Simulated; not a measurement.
**Cu3Pd: the effect of functional**

The system is Cu3Pd.

```
Pd Cu
1.0
     3.71444    0.00000    0.00000
     0.00000    3.71444    0.00000
     0.00000    0.00000    3.71444
Pd Cu
1 3
Direct
  0.00000 0.00000 0.00000
  0.50000 0.50000 0.00000
  0.50000 0.00000 0.50000
  0.00000 0.50000 0.50000
```

The cell isn't the ideal one: volume scaled by 1.02.

Alike in all runs:

- Program: an electronic-structure code
- Task: single point
- Potentials or basis: all-electron LAPW, scalar-relativistic
- Cutoff: 265 eV (chosen from the basis error)
- Basis error allowed: 0.002 eV/atom
- k mesh: 7 × 7 × 7
- Occupations: fermi-dirac, width 0.05 eV
- Spin: no spin polarisation

| functional | pressure (GPa) |
| --- | --- |
| LDA | -13.3 |
| PBEsol | ? |
| r2SCAN | -5.1 |

**Question.** What does the run with functional PBEsol give?

**Answer.** Pressure -7.5 GPa.

Run times: 3 timed runs behind this (inputs of 4 atoms) took 10 to 14 s of wall time each, on 2 threads of Intel Xeon Platinum 8488C (Sapphire Rapids). The hosts were shared, and the program was a development build.
